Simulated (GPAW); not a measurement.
Runs of GPAW 26.7.0 on ZrSe3. It takes space group P2_1/m (No. 11, monoclinic). Conventional cell: a = 5.411 Å, b = 3.749 Å, c = 9.444 Å, α = 90.00°, β = 97.48°, γ = 90.00°. Zr (site symmetry m) has 8 Se at 2.72 to 2.87 Å as nearest neighbours. Se (site symmetry m) is surrounded by 1 Se at 2.34 Å. Se (site symmetry m) is surrounded by 1 Se at 2.34 Å. Se (site symmetry m) is surrounded by 4 Zr at 2.72 to 2.87 Å. 

```tsv
task	level	potentials or basis	smearing	maxiter	convergence	response ecut	response k mesh	response bands	gap on the mesh (eV)	pressure (GPa)	largest force (eV/Å)
single point	PBEsol	PAW data sets generated in the run's folder for this functional, pw	fermi-dirac 0.05 eV	120	default	-	-	-	0.33	-0.8	(a)
dielectric tensor	PBEsol	PAW data sets generated in the run's folder for this functional, pw	fermi-dirac 0.001 eV	150	-	80 eV	4 × 6 × 3	94	0.33	-	-
single point	LDA	the program's PAW data sets (release 1.2.1) made for this functional, pw	fermi-dirac 0.05 eV	120	default	-	-	-	0.30	-2.9	0.24
dielectric tensor	LDA	the program's PAW data sets (release 1.2.1) made for this functional, pw	fermi-dirac 0.001 eV	150	-	80 eV	4 × 6 × 3	94	0.30	-	-
```

Alike in all rows: no spin polarisation; cell as given; k mesh 4 × 5 × 2; cutoff (eV) 450.

Question: Estimate the missing entries.

Answer: (a) 0.28.

Caveats: an odd mesh through Γ misses points on the zone boundary, where band edges often lie; the cutoff is short for stress and forces, so pressures can be off by a GPa or more (some runs); this functional lacks dispersion, which binds the layers, so the pressure and a relaxed spacing across them are unreliable (some runs); the long-wavelength limit can be off by several per cent where d states take part (some runs); the gap is small at this level, which inflates the dielectric constant (some runs).

A k mesh can miss the band edges, and the runs leave out spin-orbit coupling on Se, Zr.

Not every run made on this cell is shown here.

Time and hardware: 4 timed runs behind this (inputs of 8 atoms) took 84 s to 22 min of wall time each, on one thread of Arm Neoverse V2. For example: PBEsol single point, 84 s; LDA single point, 84 s. Each time covers all that its run computed. The hosts were shared with other jobs.
